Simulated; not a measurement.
Sc2ZnS4 — 33S NMR of the central transition

Cell: a Materials Project structure (computed, not necessarily an observed phase), taken as it stands.

```cif
data_Sc2ZnS4
_symmetry_space_group_name_H-M 'Fd-3m:1'
_symmetry_Int_Tables_number 227
_cell_length_a 10.5004
_cell_length_b 10.5004
_cell_length_c 10.5004
_cell_angle_alpha 90.000
_cell_angle_beta 90.000
_cell_angle_gamma 90.000
loop_
_atom_site_label
_atom_site_type_symbol
_atom_site_symmetry_multiplicity
_atom_site_Wyckoff_symbol
_atom_site_fract_x
_atom_site_fract_y
_atom_site_fract_z
Sc Sc 16 c 0.6250 0.3750 0.8750
Zn Zn 8 b 0.2500 0.2500 0.7500
S S 32 e 0.3794 0.6206 0.1206
```

One atom of each set is listed; the run and its k-mesh use a cell of 14 atoms with edges of 7.42, 7.42, 7.42 Å.

Computed with an electronic-structure code: DFT, r2SCAN, plane waves and PAW, scalar-relativistic, 500 eV cutoff, Γ-centred 5×5×5 k-points, Fermi–Dirac smearing 0.02 eV.

33S has I = 3/2 and Q = -69.40 mb (Pyykkö 2018); at 9.4 T its Larmor frequency is ν₀ = 30.8 MHz. Only the quadrupole interaction is simulated: positions count from each site's isotropic chemical shift, and shift anisotropy, dipolar and J coupling are left out.

Q: Simulate the second-order pattern (static powder, Gaussian broadening 8 kHz) of site S (1 Zn at 2.35 Å, 3 Sc at 2.58 Å).

A: The calculation gives C_Q = -9.22 MHz and η = 0.00, so ν_Q = 4.61 MHz and the centre of gravity lies at -2248 ppm (-69.1 kHz).

```csv
offset (kHz),height
-250.5,0
-233.1,93
-215.7,100
-198.3,65
-180.9,52
-163.5,46
-146.1,42
-128.7,39
-111.3,37
-93.9,36
-76.5,34
-59.1,34
-41.7,34
-24.3,33
-6.9,33
10.5,26
27.9,27
45.3,30
62.7,32
80.1,37
97.5,45
114.9,71
132.3,66
149.7,0
```

An axis of threefold or higher order runs through S, so V_zz lies along it and η is zero.

Timing: the run behind this (14 atoms in its input) took 23 s (wall time) on one thread of Intel Xeon 6975P-C (Granite Rapids). Command: `dft run input.yaml --threads 1 --pin off --max-ram 2560MiB --backend cpu --events-out ev --progress --plain --runs-dir out`. The host was shared, and the program was a development build.
